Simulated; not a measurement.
# Relaxation of NaScO2

Wanted: the geometry at rest of NaScO2 (a database structure at a slightly changed volume), relaxing the atoms in a fixed cell, and its electronic structure there.

Computed, not measured: unnamed code, DFT, PBE, no spin polarisation, plane waves, PAW.

**1. Geometry**

Symmetry: R-3m, No. 166, trigonal system. Conventional cell: a = 3.137 Å, b = 3.137 Å, c = 16.121 Å, α = 90.00°, β = 90.00°, γ = 120.00°. Na (site symmetry -3m) is surrounded by 6 O at 2.38 Å. Around Sc (site symmetry -3m) lie 6 O at 2.15 Å. O (site symmetry 3m) is surrounded by 3 Sc at 2.15 Å and 3 Na at 2.38 Å.

The coordinates stand in the input below.

It starts from an earlier solution of the starting cell (checkpoint.read).

**2. The relaxation**

Input file input.yaml:

```yaml
crystal:
  lattice:
    - [3.137026, 0.0, 0.0]
    - [-1.568513, 2.716748, 0.0]
    - [0.0, -1.811162, 5.373697]
  atoms:
    - { symbol: Na, position: [0.5, 0.0, 0.5] }
    - { symbol: Sc, position: [0.0, 0.0, 0.0] }
    - { symbol: O, position: [0.262, 0.524, 0.786] }
    - { symbol: O, position: [0.738, 0.476, 0.214] }
  symmetry: { tolerance: 0.0003 }
kpoints:
  mp_grid: { grid: [8, 8, 8], shift: [0, 0, 0] }
magnetization:
  spin_polarized: false
scf:
  occupations: { method: cold, width: 0.2353 }
  lower_state_search: "off"
hamiltonian:
  pseudopotentials: { kind: paw }
  xc: pbe
basis:
  ecutwfc: 420
  fft_grid_basis: typed
relax:
  max_steps: 80
  f_tol: 0.03
output:
  forces: true
  stress: true
  eigenvalues: true
  bader: true
  populations: true
  elf: true
  write_potential: true
  volumetric_format: npy
  dos:
    e_range: [-12, 8]
    de: 0.05
    projected: { site_lists: { Na: [Na], O: [O], Sc: [Sc] } }
checkpoint:
  read: saved_state
```

Launch:

```bash
dft run input.yaml --threads 2 --pin off --max-ram 3584MiB --backend cpu --events-out ev --progress --plain --runs-dir out
```

What does the calculation give? Wanted: moves; energy gained; largest move; pressure left in the fixed cell; gap; least direct gap; Bader charges.

**Answer**, as computed:

```
                            quantity                          value
                               moves                              2
                       energy gained                   6.3 meV/atom
                        largest move                     0.04 Å (O)
space group (0.01 Å), before / after                    R-3m / R-3m
     pressure left in the fixed cell                        5.2 GPa
                          gap (mesh)              4.03 eV, indirect
                    least direct gap                        4.72 eV
                       Bader charges  Na +0.84, Sc +1.97, O -1.41 e
```

What this shows: In the fixed cell the largest move of an atom is 0.04 Å; the energy fell by 6.3 meV per atom. The fixed cell still holds a mean pressure of 5.2 GPa, so it would expand if let free. With 12 symmetry operations imposed, the end may be a saddle point towards distortions that break them. It is gapped: 4.03 eV, with the least direct gap at 4.72 eV; within 0.7 eV of the edges the states project mainly on O p (96 %) below and Sc d (83 %) and O p (12 %) above. A semilocal functional usually gives too small a gap. At the density minimum between Na and O (2.40 Å) the ELF is 0.03 and the density 0.13 e/Å³, a closed-shell (ionic or weak) contact. Sc loses most charge (+1.97 e on average) and O gains most (-1.41 e).

Caveats: the SCF threshold is loose for a stress.

Timing: the run behind this (4 atoms in its input) needed 34 s (wall time) on 2 threads of Arm Neoverse N1, with a peak memory of 0.42 GiB. The host was shared, and the program was a development build.
